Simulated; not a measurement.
The system is HgS.

```
CELL_PARAMETERS angstrom
0.00000 2.92585 2.92585
2.92585 0.00000 2.92585
2.92585 2.92585 0.00000
ATOMIC_POSITIONS crystal
Hg 0.00000 0.00000 0.00000
S 0.75000 0.75000 0.75000
```

Measurements of this composition are mostly on another form, of space group No. 152.

Program: an electronic-structure code. Alike in all runs: task band structure; potentials or basis built-in PAW; cell as given; smearing fermi-dirac 0.05 eV. Hardware: 2 threads of Intel(R) Xeon(R) Processor @ 2.50GHz (Skylake/Cascade Lake), on a shared host.

Order these runs on this cell by their wall time, lowest first.
A. level BLYP; spin off; k mesh 8 × 8 × 8; cutoff (eV) 420
B. level r2SCAN; spin off; k mesh 8 × 8 × 8; cutoff (eV) 500
C. level r2SCAN; spin SOC, no magnetisation; k mesh 6 × 6 × 6; cutoff (eV) 500

A (5.8 s), B (17 s), C (55 s).

Runs at the PBE level aren't shown here.
